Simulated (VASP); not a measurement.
Runs of VASP 6.6.1 on Cu2Se (Berzelianite). The structure is cubic, space group F-43m (No. 216). The conventional cell has a = 5.840 Å, b = 5.840 Å, c = 5.840 Å, α = 90.00°, β = 90.00°, γ = 90.00°. Se (site symmetry -43m) is surrounded by 4 Cu at 2.53 Å. Around Cu (site symmetry -43m) lie 4 Cu at 2.53 Å. Cu (site symmetry -43m) is surrounded by 4 Se at 2.53 Å and 4 Cu at 2.53 Å. 

```tsv
task	level	potentials or basis	spin	cell	cutoff (eV)	smearing	optimiser	further INCAR settings	gap on the mesh (eV)	pressure (GPa)	largest force (eV/Å)
relaxation of the atoms	PBEsol	VASP PAW PBE potentials, release 64 (Se, Cu)	off	atoms relaxed from: volume scaled by 1.08	500	gaussian 0.05 eV	BFGS	ALGO = Normal; EDIFF = 1.00e-06	none	-11.0	-
electron localisation function	LDA	VASP PAW LDA potentials, release 64 (Se, Cu)	off	cell strained at random at fixed volume	500	fermi-dirac 0.1 eV	-	ALGO = Normal; EDIFF = 1e-07	none	-9.7	0.09
single point	RPBE	VASP PAW PBE potentials, release 64 (Se_GW, Cu_GW)	off	as given	550	gaussian 0.05 eV	-	ALGO = Fast; EDIFF = 1.00e-07	none	(a)	-
hyperfine couplings	optB88-vdW	VASP PAW PBE potentials, release 64 (Se, Cu)	collinear, ferromagnetic start	cell strained at random at fixed volume	520	gaussian 0.01 eV	-	ALGO = Normal; EDIFF = 1e-07	none	-1.0	0.12
single point	RPBE	VASP PAW PBE potentials, release 64 (Se_GW, Cu_GW)	off	as given	550	gaussian 0.05 eV	-	ALGO = Normal; EDIFF = 1e-06	none	0.5	-
```

Alike in all rows: k mesh 8 × 8 × 8.

Q: Fill in the values left out.

A: (a) 0.7.

Caveats: the PAW data sets were made with another functional, which shifts forces and pressure a little (some runs); the relaxation stopped at its first step, so nothing moved (some runs).

A k mesh can miss the band edges, and the runs leave out spin-orbit coupling on Se.

A gap of «none» marks a metal or a gap under the smearing width.

Runs at the PBE level aren't shown here.

Timing: 5 timed runs behind this (inputs of 3 atoms) needed 32 s to 11 min of wall time each (median 55 s), on one MPI rank of Intel Xeon Platinum 8488C (Sapphire Rapids). Of these: PBEsol relaxation, 41 s; RPBE single point (2 runs), 32 to 55 s each. Launch command of the longest: `mpirun -np 1 vasp_std > vasp.out`. This isn't a like-for-like benchmark. The hosts were shared, so the times are rough.
